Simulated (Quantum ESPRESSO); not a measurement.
The system is AlAs.

```
CELL_PARAMETERS angstrom
0.00000 2.83040 2.83040
2.83040 0.00000 2.83040
2.83040 2.83040 0.00000
ATOMIC_POSITIONS crystal
As 0.75000 0.75000 0.75000
Al 0.00000 0.00000 0.00000
```

Base run:

* Program: Quantum ESPRESSO 7.5
* Functional: PBEsol
* Potentials or basis: PseudoDojo 0.4.1 SR PBEsol standard
* Cutoff: 1143 eV
* Density cutoff: 4572 eV
* k mesh: 10 × 10 × 10
* Occupations: fermi-dirac, width 0.05 eV
* Spin: no spin polarisation

Its results: band gap on the k mesh 1.33 eV, indirect (least direct gap 1.95 eV); pressure 0.5 GPa.

The run is repeated on the same cell with these changes: k mesh from 10 × 10 × 10 to 2 × 2 × 2. What comes out?

Band gap on the k mesh 1.10 eV, indirect (least direct gap 1.88 eV); pressure 5.8 GPa.

Caveats: some runs use coarse meshes; on a mesh that holds Γ this program's dielectric tensor can be off by some percent beyond the error of the mesh (some runs); the cell is more than 3 GPa from zero pressure, which shifts response properties (some runs).

A k mesh can miss the band edges.

Timing: of two timed runs behind this (inputs of 2 atoms), the shorter took 94 s of wall time and the longer 18 min, on one thread of Intel Xeon at 2.5 GHz (Skylake/Cascade Lake). The hosts were shared with other jobs.
